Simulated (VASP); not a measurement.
TiMo under changes of volume

One of the cells (16.309 Å³/atom); the others are scaled copies at fixed shape and fractional positions:

```
Mo Ti
1.0
     1.60413   -2.37606    0.00000
     1.60413    2.37606    0.00000
     0.00000    0.00000    4.27887
Mo Ti
1 1
Direct
  0.00000 0.00000 0.00000
  0.50000 0.50000 0.50000
```

The cell comes from a database or a generator and needn't be the stable form of this composition.

- Program: VASP 6.6.1
- Functional: PBE
- Potentials or basis: VASP PAW PBE potentials, release 64 (Mo_sv, Ti_sv)
- Cutoff: 520 eV
- k mesh: 10 × 10 × 6
- Occupations: fermi-dirac, width 0.05 eV
- Spin: no spin polarisation

```csv
volume (Å³/atom),energy over the lowest point (meV/atom),pressure (GPa)
15.030,29.96,11.9
15.350,?,?
15.669,0.00,3.4
16.309,0.63,-3.5
16.629,10.70,-6.5
16.948,26.49,-9.3
```

Problem. What does the run at 15.350 Å³/atom give?

Solution. Energy over the lowest point 10.77 meV/atom; pressure 7.5 GPa.

Worked out: A Birch-Murnaghan fit of order 3 (a polynomial in V^(-2/3)) to the other rows has its minimum at 15.97 Å³/atom with B0 = V·E''(V) = 174 GPa and B' = 3.8 at fixed shape and positions, which overstates the stiffness. It gives 10.76 meV/atom at 15.350 Å³/atom, against the run's 10.77, and -dE/dV = 7.4 GPa, against 7.5.

Energies are extrapolated to zero smearing.

Cost: 5 timed runs behind this (PBE equation of state; inputs of 2 atoms) took 37 to 52 s of wall time each (median 50 s), on one MPI rank of Intel Xeon Platinum 8488C (Sapphire Rapids). Launch command: `mpirun -np 1 vasp_std > vasp.out`. The hosts were shared, so the times are rough.
